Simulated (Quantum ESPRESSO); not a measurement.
GaP:

```
CELL_PARAMETERS angstrom
0.00000 2.72525 2.72525
2.72525 0.00000 2.72525
2.72525 2.72525 0.00000
ATOMIC_POSITIONS crystal
Ga 0.01574 0.00453 0.00660
P 0.72799 0.77351 0.75397
```

The cell isn't the ideal one: atoms moved at random, drawn with an rms of 0.1 Å.

| Quantity | Value |
| --- | --- |
| Program | Quantum ESPRESSO 7.5 |
| Task | Berry-phase polarisation |
| Functional | WC |
| Potentials or basis | unnamed-code NC SR PBE |
| Cutoff | 1088 eV |
| Density cutoff | 4354 eV |
| k mesh | 6 × 6 × 6 |
| Occupations | fermi-dirac, width 0.05 eV |
| Spin | no spin polarisation |
| Mixing beta | 0.5 |
| Most SCF iterations | 120 |
| SCF threshold | 4e-10 Ry |
| k points per string | 12 × 12 × 12 |

The first run showed a gap, so the response started from a second, tighter run with fixed occupations.

What formal polarisation does the Berry-phase calculation give along the three lattice vectors?

-0.261, -0.444, -0.372 C/m², each defined up to a quantum of 1.525, 1.525, 1.525 C/m², that is -0.171, -0.291, -0.244 of the quanta. A formal value alone isn't measurable: only its change along an insulating path is.

Berry phases in units of 2π:
```csv
direction,ionic,electronic,their sum is defined modulo
a1,-0.155,-0.015,1
a2,-0.074,-0.217,1
a3,-0.144,-0.099,1
```

Time and hardware: the Quantum ESPRESSO run behind this (2 atoms in its input) needed 2.5 min of wall time on one thread of AMD EPYC 9R45 (Zen 5). The host was shared, so the time is rough.
